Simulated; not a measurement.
## SiC with vanadium replacing Si — gradients around a point defect

Defect: vanadium replacing Si, cell charge +1, 54 atoms; a supercell of SiC (zinc blende type, F-43m) built from a computed structure from the Materials Project (it need not be an observed phase), with the ions relaxed around the defect (PBE).

Space group F-43m (No. 216); a = 13.0620 Å.

```
site  Wyckoff  site symmetry       x       y       z
   V       4d           -43m  0.2500  0.7500  0.2500
 Si2      48h            ..m  0.4176  0.7515  0.4176
 Si5      16e            .3m  0.5836  0.5836  0.4164
 Si9      16e            .3m  0.9167  0.4167  0.5833
Si15      24g           2.mm  0.7500  0.4163  0.7500
 C28       4a           -43m  0.0000  0.0000  0.0000
 C29      48h            ..m  0.1667  0.0002  0.1667
 C32      16e            .3m  0.3348  0.8348  0.1652
 C36      16e            .3m  0.6667  0.6667  0.3333
 C42      24f           2.mm  0.5000  0.6665  0.5000
```

One atom of each set is listed; the run and its k-mesh use a cell of 54 atoms with edges of 9.24, 9.24, 9.24 Å.

The numbers come from a DFT calculation (PBE, plane waves and PAW, scalar-relativistic, 420 eV cutoff, Γ-centred 3×3×3 k-points, Fermi–Dirac smearing 0.01 eV, cell charge +1).

V_zz is the principal component of the electric field gradient with the largest magnitude, η = (V_xx − V_yy)/V_zz and C_Q = eQV_zz/h.

Moments used: Q(51V) = -52.00 mb. A dash for C_Q marks nuclei without such a moment.

(1) What gradients do the nuclei at and around the defect feel?

Answers

(1) The run is not spin-polarised.

```tsv
site	atoms alike	distance (Å)	to the next image (Å)	V_zz (10²¹ V/m²)	η	C_Q (MHz)
V	1	0.00	9.24	0.00	–	0
C32	4	1.92	7.75	-0.68	0.00	–
Si2	12	3.10	6.14	1.66	0.12	–
C29	12	3.61	6.44	0.061	1.00	–
Si15	6	4.36	6.88	-0.22	0.60	–
C42	6	4.75	4.75	0.29	0.59	–
Si5	4	5.33	5.33	-0.23	0.00	–
C36	4	5.66	5.66	-0.020	0.00	–
```

The nearest sites are listed, then the nearest (where missing) and the farthest of each element: 8 of 10 sites, with |V_zz| up to 0.13 on the others.

In the pure host every site is cubic and has no gradient, so all of these come from the defect and its images; values under about 0.05 can also be noise of the relaxation.

The impurity has 4 C at 1.92 Å.

The defect repeats with the cell of 54 atoms, so it feels its images. C42, Si5 and C36 lie about as near to a second image as to the first, so V_zz and η there (zeros too) aren't those beside a lone defect. The relaxation keeps the site symmetry -43m of the start, so the impurity can't leave its site; a start off the site could end lower. A uniform background compensates the cell's charge. The cell keeps the host's lattice, and with the defect in it the PBE pressure is 6 GPa (in a charged cell this depends on the convention for the mean potential). Where η is near 1 the sign of V_zz means little.

The relaxation (4 steps) took 2.9 min of wall time (2.9 min of CPU time) and 1.1 GiB at its peak, on 1 thread of Arm Neoverse V2 (aarch64; 8 cores open to the job, memory cap 3.0 GiB, no GPU), a shared host with a load of 0.5 a core.
